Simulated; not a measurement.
# Te2Pd (Merenskyite) (P-3m1): a series of runs

Runs on Te2Pd (Merenskyite). Level: PBE. Tasks: single point.

Everything below comes from runs of the program. Logs are shortened: lines on timing, memory, paths and dates and some standing lists are left out, and cuts for length are marked.

## (1) Starting point

The structure is trigonal, space group P-3m1 (No. 164). The conventional cell has a = 4.037 Å, b = 4.037 Å, c = 5.126 Å, α = 90.00°, β = 90.00°, γ = 120.00°. Te (site symmetry 3m) has 3 Pd at 2.66 Å as nearest neighbours. Around Pd (site symmetry -3m) lie 6 Te at 2.66 Å.

## (2) Single point, PBE

Contents of input.yaml:

```yaml
crystal:
  lattice:
    - [4.0365, 0.0, 0.0]
    - [-2.01825, 3.4957115424, 0.0]
    - [0.0, 0.0, 5.1262]
  atoms:
    - { symbol: Te, position: [0.6666666667, 0.3333333333, 0.75] }
    - { symbol: Te, position: [0.3333333333, 0.6666666667, 0.25] }
    - { symbol: Pd, position: [0.0, 0.0, 0.0] }
hamiltonian:
  xc: pbe
  pseudopotentials: { kind: paw }
kpoints:
  mp_grid: { grid: [8, 8, 5] }
scf:
  occupations: { method: gaussian, width: 0.029 }
output:
  forces: true
  stress: true
  eigenvalues: true
  write_density: true
  write_potential: true
  elf: true
  volumetric_format: npy
```

Potentials or basis: built-in PAW.

Run with:

```
$ dft run input.yaml --threads 2 --pin off --max-ram 5632MiB --backend cpu --events-out ev --progress --plain --runs-dir out
```

Output:

```text
Warning: RAYON_NUM_THREADS=2 ignored (pool sized by the plan → 2); use --threads N
Engine: dft, x86_64-unknown-linux-gnu
Pseudopotentials: kind: paw
Pseudopotential: Te, paw, valence charge 16, recommended cutoff 420 eV (normal), Te.paw
Pseudopotential: Pd, paw, valence charge 18, recommended cutoff 420 eV (normal), Pd.paw
Functional definition: PBE
  parameter kappa = 0.804
  parameter beta = 0.06672455060314922
  exchange = pbe_x(kappa = kappa, mu = beta*pi^2/3)
  correlation = pbe_c(beta = beta)
Crystal: 3 atoms, lattice volume = 72.333 Å³
Basis set: ecut = 420 eV, 1409 PW (Γ), exchange–correlation on 54×54×72 points (8 copies of the dense FFT grid, shifted against one another)
Bands: 30, of which v1, the nominal top of the filled ones, is band 25 counted from 1 (24 counted from 0)
Symmetry: 12 space group operations
Space group: P-3m1 (ITA 164), of the structure as read, at distance tolerance 4.2e-5 Å
k-points: 40 of 320
Non-local potential: Te, projectors of the file, l = 0: 2, l = 1: 2, l = 2: 2, l = 3: 2
Non-local potential: Pd, projectors of the file, l = 0: 2, l = 1: 2, l = 2: 2, l = 3: 1
PAW form: soft (Blöchl's): semilocal exchange-correlation on the pseudo side does not see the compensation charge
PAW one-centre angular grid: Te, 590 points (default); XC on 64 Gauss nodes
PAW one-centre angular grid: Pd, 590 points (default); XC on 64 Gauss nodes
Initial density: superposition of atomic densities (neutral atoms: chi_scale 0, normalization atom), corrected by the library's trained network
Initial wavefunctions: pseudopotential atomic-orbital guess
Functional: x = pbe(κ = 0.804, μ = 0.2195149727645171), c = pbe(β = 0.06672455060314922)
SCF iter   1: F=—  HF=-20933.618816 eV  |F-HF|=—  |Δ(HF+E_count)|=         —  Δρ=2.56e-3  dr2=7.08e-3  ethr=1.77e-3  ⟨swp⟩=6.8  Hψ=5338  notcnv=0
preconditioner: auto → LDOS  [metal: Δε(μ)=0.005 eV  Ē_g=8.989 eV  σ=0.029 eV  W_gap=0.09  n_scr=22 (ndim 8)  ℏωp=20.5 eV  f_vac=0.014  D(μ)=2.52/eV (n_scr^D=22)  β→1.0]
SCF iter   2: F=—  HF=-20933.619333 eV  |F-HF|=—  |Δ(HF+E_count)|=   5.17e-4  Δρ=7.70e-4  dr2=4.44e-4  ethr=1.42e-5  ⟨swp⟩=2.0  Hψ=2124  notcnv=0  defer=36
SCF iter   3: F=—  HF=-20933.619459 eV  |F-HF|=—  |Δ(HF+E_count)|=   1.26e-4  Δρ=4.56e-4  dr2=1.80e-4  ethr=8.88e-7  ⟨swp⟩=3.0  Hψ=2186  notcnv=0  defer=36
SCF iter   4: F=—  HF=-20933.619422 eV  |F-HF|=—  |Δ(HF+E_count)|=   3.70e-5  Δρ=8.30e-5  dr2=3.87e-6  ethr=3.60e-7  ⟨swp⟩=3.0  Hψ=2167  notcnv=0  defer=36
SCF iter   5: F=—  HF=-20933.619422 eV  |F-HF|=—  |Δ(HF+E_count)|=   3.42e-7  Δρ=3.35e-5  dr2=9.24e-7  ethr=7.73e-9  ⟨swp⟩=2.0  Hψ=2002  notcnv=0  defer=36
SCF iter   6: F=-20933.619422 eV  HF=-20933.619422 eV  |F-HF|=4.82e-9  |Δ(HF+E_count)|=   5.26e-8  Δρ=7.41e-6  dr2=3.07e-8  ethr=2.00e-10  ⟨swp⟩=11.3  Hψ=9167  notcnv=0
SCF 1 converged in 6 iterations: F = -20933.619422 eV  dr2 = 3.07e-8
SCF converged after 6 iterations
Free energy (F): -20933.619422 eV
Harris-Foulkes:  -20933.619422 eV  (|F-HF|=4.82e-9)
Internal energy: -20933.618377 eV  (E = F + TS)
E sigma→0 (E₀):  -20933.618899 eV
Entropy (-TS):   -0.001045 eV (-0.348 meV/atom)
Fermi energy:    13.182820 eV
--- Per-component energies (eV) ---
  E_band       = -680.117016
  E_kinetic    = 878.245624
  E_local      = -4850.769401  (includes V_loc(G=0)·N_el)
  E_nonlocal   = -404.183313
  E_hartree    = 2604.380102
  E_xc         = -419.295945
  E_vxc        = -422.736972  (∫ρ·V_xc dr)
  E_paw        = -13075.014197  (= ΣΔE_a)
  E_vpaw       = -1089.441413  (= ΣTr[D̂ρ^β])
  E_aug_tail   = -0.000127  (compensation charges beyond the density's cutoff)
  E_ewald      = -5666.981118
  E_smearing   = -0.001045  (= −TS)
  E_closure    = -0.000000  (closes the sum)
  Σ components = -20933.619422   (vs F -20933.619422, Δ=0.00e0)
--- Forces (eV/Å), atoms counted from 1 ---
  atom   1  Te    -0.00000000     0.00000000    -0.94096083
  atom   2  Te     0.00000000    -0.00000000     0.94096083
  atom   3  Pd     0.00000000     0.00000000     0.00000000
  max |Σ_I F_I| component: 8.38e-31 eV/Å
--- Stress (GPa, compression-positive) ---
        7.310132      -0.000000       0.000000
        0.000000       7.310132       0.000000
        0.000000       0.000000       6.068540
  P = ⅓ Tr σ = 6.8963 GPa (68.963 kbar)
--- Band table (eV; the first three rows and the last of 40) ---
  k-point 0: bands = ["-72.2580", "-38.0409", "-38.0409", "-37.9094", "-24.2477", "-24.2477", "-24.2436", "-24.2385", "-24.2227", "-24.2227", "-24.2110", "-24.2110", "-24.2082", "-24.2082", "-0.5661", "2.8511", "6.8948", "7.6787", "7.6787", "9.4671", "9.4671", "10.7404", "12.9479", "12.9479", "13.9923", "13.9923", "14.9195", "16.1480", "18.4008", "19.4643"]
  k-point 1: bands = ["-72.2580", "-38.0409", "-38.0409", "-37.9094", "-24.2458", "-24.2458", "-24.2431", "-24.2390", "-24.2262", "-24.2262", "-24.2109", "-24.2109", "-24.2068", "-24.2068", "-0.3804", "2.2800", "7.5931", "7.7076", "7.7076", "9.4562", "9.4562", "10.8051", "12.6631", "12.6631", "14.0850", "14.3821", "14.3821", "16.4777", "18.8843", "19.1117"]
  k-point 2: bands = ["-72.2580", "-38.0409", "-38.0409", "-37.9094", "-24.2418", "-24.2405", "-24.2405", "-24.2402", "-24.2333", "-24.2333", "-24.2108", "-24.2108", "-24.2051", "-24.2051", "0.1112", "1.3237", "7.7556", "7.7556", "8.6968", "9.4405", "9.4405", "11.0993", "12.3480", "12.3480", "12.6302", "14.9155", "14.9155", "17.4233", "18.6136", "18.6136"]
  k-point 39: bands = ["-72.2579", "-38.0432", "-38.0425", "-37.9092", "-24.2452", "-24.2449", "-24.2413", "-24.2317", "-24.2301", "-24.2295", "-24.2095", "-24.2081", "-24.2078", "-24.2051", "1.5948", "1.7116", "7.1379", "7.4386", "8.3473", "8.9645", "9.3077", "9.6419", "9.8301", "10.4379", "10.7443", "14.9243", "15.4615", "19.3987", "19.7449", "20.7907"]
```

Wall time 16 s (2 threads of Intel Xeon at 2.50GHz (Skylake/Cascade Lake), shared host); peak memory 0.41 GiB.

Results:

| Item | Value |
| --- | --- |
| Free energy | -20933.6194 eV |
| Pressure | 6.9 GPa |
| Largest force | 0.941 eV/Å |
| Band gap on the k mesh | none (metal or under the smearing width) |

Forces on the atoms (eV/Å):
```
Te   0.000  0.000 -0.941
Te   0.000  0.000  0.941
Pd   0.000  0.000  0.000
```

Stress tensor (GPa, compression positive):
```
7.31 0.00 0.00
0.00 7.31 0.00
0.00 0.00 6.07
```

Levels at points of the mesh, in eV from the Fermi level:
```csv
k point,band 21,band 22,band 23,band 24,band 25,band 26,band 27,band 28,band 29,band 30
"(0.00, 0.00, 0.00)",-3.72,-2.44,-0.23,-0.23,0.81,0.81,1.74,2.97,5.22,6.28
"(0.00, -0.50, 0.00)",-3.53,-3.44,-3.29,-3.02,-2.54,0.11,2.34,3.71,5.86,6.22
```

Caveat: the cell's inner coordinates are idealised or old, which leaves forces on the atoms.

## (3) Single point, PBE

input.yaml, as its differences from that of step 2:

```diff
@@ -15,3 +15,3 @@
 scf:
-  occupations: { method: gaussian, width: 0.029 }
+  occupations: { method: gaussian, width: 0.03 }
 output:
@@ -20,5 +20 @@
   eigenvalues: true
-  write_density: true
-  write_potential: true
-  elf: true
-  volumetric_format: npy
```

Potentials or basis: built-in PAW.

Run with:

```
$ dft run input.yaml --threads 2 --pin off --max-ram 5632MiB --backend cpu --events-out ev --progress --plain --runs-dir out
```

Wall time 11 s (2 threads of Intel Xeon at 2.50GHz (Skylake/Cascade Lake), shared host); peak memory 0.4 GiB.

The run converged. Its results:

```
Free energy            : -20933.6195 eV
Pressure               : 6.9 GPa
Largest force          : 0.941 eV/Å
Band gap on the k mesh : none (metal or under the smearing width)
```

Forces in eV/Å, atoms in the order of the input:
```
Te   0.000  0.000 -0.941
Te   0.000  0.000  0.941
Pd   0.000  0.000  0.000
```

Stress tensor (GPa, compression positive):
```
7.31 0.00 0.00
0.00 7.31 0.00
0.00 0.00 6.07
```

Levels at points of the mesh, in eV from the Fermi level:
```csv
k point,band 23,band 24,band 25,band 26,band 27,band 28
"(0.00, 0.00, 0.00)",-0.23,-0.23,0.81,0.81,1.74,2.97
"(0.00, -0.50, 0.00)",-3.29,-3.02,-2.54,0.11,2.34,3.71
```

Caveat: the cell's inner coordinates are idealised or old, which leaves forces on the atoms.
